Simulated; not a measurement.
Density of states of BaF₂

Space group Fm-3m (No. 225). a = 6.226 Å, b = 6.226 Å, c = 6.226 Å, α = 90.00°, β = 90.00°, γ = 90.00°
```csv
atom,site,symmetry,x,y,z
Ba,4a,m-3m,0.0000,0.0000,0.0000
F,8c,-43m,0.2500,0.7500,0.7500
```

The runs use the primitive cell with vectors (0.000, 3.113, 3.113), (3.113, 0.000, 3.113), (3.113, 3.113, 0.000) Å, to which the k mesh refers.

Structure from Materials Project entry mp-1029 (possibly hypothetical), not relaxed further.

No spin–orbit coupling, which matters for the heavy atoms here.

These are results of DFT, r2SCAN, all-electron LAPW, scalar-relativistic, not measurements.

The runs use a Γ-centred 8×8×8 k mesh, Fermi–Dirac smearing of 0.02 eV, basis error target 0.5 meV/atom, no spin polarisation.

States per eV and cell, averaged over 0.4 eV, from -8.3 to -0.1 eV, with energies (bin centres) from the valence-band top; empty bins are left out. The partial columns, the largest 3 alone, are projections on Löwdin-orthogonalised atomic shells (those that the program's projection atoms carry: the occupied ones and, for some elements, an empty d or f shell; other empty shells have no column), summed over atoms of an element. Weights on diffuse s and p shells depend on that basis and aren't pure angular character.

```json
{"E (eV)": "-8.2", "total": "12.39", "F 2p": "0.63", "Ba 5p": "11.68", "Ba 6s": "0.01"}
{"E (eV)": "-7.8", "total": "2.61", "F 2p": "0.05", "Ba 5p": "2.51", "Ba 6s": "0.01"}
{"E (eV)": "-1.4", "total": "1.40", "F 2p": "1.31", "Ba 5p": "0.01", "Ba 6s": "0.04"}
{"E (eV)": "-1.0", "total": "7.69", "F 2p": "7.28", "Ba 5p": "0.09", "Ba 6s": "0.13"}
{"E (eV)": "-0.6", "total": "8.13", "F 2p": "7.71", "Ba 5p": "0.19", "Ba 6s": "0.07"}
{"E (eV)": "-0.2", "total": "12.77", "F 2p": "12.25", "Ba 5p": "0.39", "Ba 6s": "0.01"}
```

(1) Which of the resolved shells contributes most in the top eV of the valence band?

Results:

(1) F 2p, with 95 % of all states there; Ba 5p follows with 3 %.

The run behind this (3 atoms in its input) needed 28 s on one thread (processor not recorded). The program was a development build.
